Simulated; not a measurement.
# Ta2O5 under pressure

Theory: DFT PBEsol, scalar-relativistic, plane waves, PAW. Settings: 420 eV cutoff, 8×8×4 k-mesh, Gaussian smearing of 0.02 eV, no spin polarisation.

The relaxed crystal:

```yaml
crystal:
  lattice:
    - [3.83938, 0.00000, -0.02739]
    - [0.00000, 3.85982, 0.00000]
    - [-1.86453, 0.00000, 6.51732]
  atoms:
    - { symbol: Ta, position: [0.64637, 0.00000, 0.79215] }
    - { symbol: Ta, position: [0.35363, 0.00000, 0.20785] }
    - { symbol: O, position: [0.65055, 0.50000, 0.79907] }
    - { symbol: O, position: [0.34945, 0.50000, 0.20093] }
    - { symbol: O, position: [0.18550, 0.00000, 0.87029] }
    - { symbol: O, position: [0.81450, 0.00000, 0.12971] }
    - { symbol: O, position: [0.50000, 0.00000, 0.50000] }
```

Cell and atoms are relaxed at each pressure within the symmetry of the start, at zero temperature, so transitions that lower the symmetry aren't seen. The k-mesh given is that at zero pressure and may differ at others. a, b and c are the lengths of the cell vectors above. Gaps are Kohn–Sham gaps over the whole zone.

Spin-orbit coupling is left out, which matters for the bands and energies of heavy elements.

Pressures computed: -3, 3, 8, 15, 30 GPa.

(1) At which pressure does the cell have a = 3.794, b = 3.825 and c = 6.700 Å?

Answers

(1) About 8 GPa, where V/V0 = 0.968 and the gap is 2.22 eV.

Timing: 12 of the runs behind this (inputs of 7 atoms) needed 20 s to 3.5 min of wall time each (median 35 s), on 2 to 4 threads of Intel Xeon Platinum 8375C (Ice Lake) or Intel Xeon at 2.5 GHz (Skylake/Cascade Lake). Among them: PBEsol cell relaxation, 2.4 min on 4 threads. The hosts were shared, and the program was a development build.
